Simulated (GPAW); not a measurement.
HfCo, 2 atoms in the cell. It takes space group Pm-3m (No. 221, cubic). Conventional cell: a = 3.164 Å, b = 3.164 Å, c = 3.164 Å, α = 90.00°, β = 90.00°, γ = 90.00°. Around Hf (site symmetry m-3m) lie 8 Co at 2.74 Å. Around Co (site symmetry m-3m) lie 8 Hf at 2.74 Å. 

| Property | Result |
| --- | --- |
| Program | GPAW 26.7.0 |
| Task | single point |
| Functional | PBEsol |
| Potentials or basis | PAW data sets generated in the run's folder for this functional |
| Cutoff | 600 eV |
| Basis | pw |
| k mesh | 8 × 8 × 8 |
| Occupations | gaussian, width 0.1 eV |
| Spin | collinear spin, ferromagnetic start |
| Starting moments | [0.0, 2.0] μB |
| Maxiter | 150 |

Potentials or basis: PAW data sets generated in the run's folder for this functional, pw.

The run is started by

```console
$ gpaw-setup -f PBEsol Co Hf
$ OMP_NUM_THREADS=1 python run.py
```

Hardware: 1 thread of Arm Neoverse V2, with other jobs on the host.

Task: Estimate the wall time of this run.

Result: It took 40 s on 1 thread of Arm Neoverse V2, on a shared host, peak memory 0.17 GiB. Counts: scf iterations 14, plane waves 1074, bands 23, k points 35.
